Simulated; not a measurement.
**SbAs under changes of volume**

One of the cells (24.840 Å³/atom); the others are scaled copies at fixed shape and fractional positions:

```xyz
2
Lattice="1.9992 1.1543 3.5881 -1.9992 1.1543 3.5881 0.0000 -2.3085 3.5881" Properties=species:S:1:pos:R:3 pbc="T T T"
Sb    0.0000    0.0000    5.3821
As    0.0000    0.0000    0.0000
```

Measurements of this composition are mostly on another form, of space group No. 160.

```yaml
Program: an electronic-structure code
Functional: r2SCAN
Potentials_or_basis: JTH PAW LDA
Cutoff: 1950 eV
Density_cutoff: 7800 eV
k_mesh: 8 × 8 × 8
Occupations: fermi-dirac, width 0.05 eV
Spin: no spin polarisation
```

```csv
volume (Å³/atom),energy over the lowest point (meV/atom),pressure (GPa)
23.826,?,?
24.333,0.00,0.1
24.840,2.25,-1.4
25.347,8.88,-2.7
25.854,19.41,-3.9
```

What does the run at 23.826 Å³/atom give?

Energy over the lowest point 2.68 meV/atom; pressure 1.7 GPa.

Worked out: A Birch-Murnaghan fit of order 2 (a polynomial in V^(-2/3)) to the other rows has its minimum at 24.34 Å³/atom with B0 = V·E''(V) = 73 GPa at fixed shape and positions, which overstates the stiffness. It gives 2.57 meV/atom at 23.826 Å³/atom, against the run's 2.68, and -dE/dV = 1.6 GPa, against 1.7.

Energies are extrapolated to zero smearing.

Cost: 5 timed runs behind this (r2SCAN single point; inputs of 2 atoms) took 19 to 32 s of wall time each (median 20 s), on one thread of AMD EPYC 9R45 (Zen 5). Launch command: `dft run input.yaml --threads 1 --pin off --max-ram 2560MiB --backend cpu --events-out ev --progress --plain --runs-dir out`. The hosts were shared, and the program was a development build.
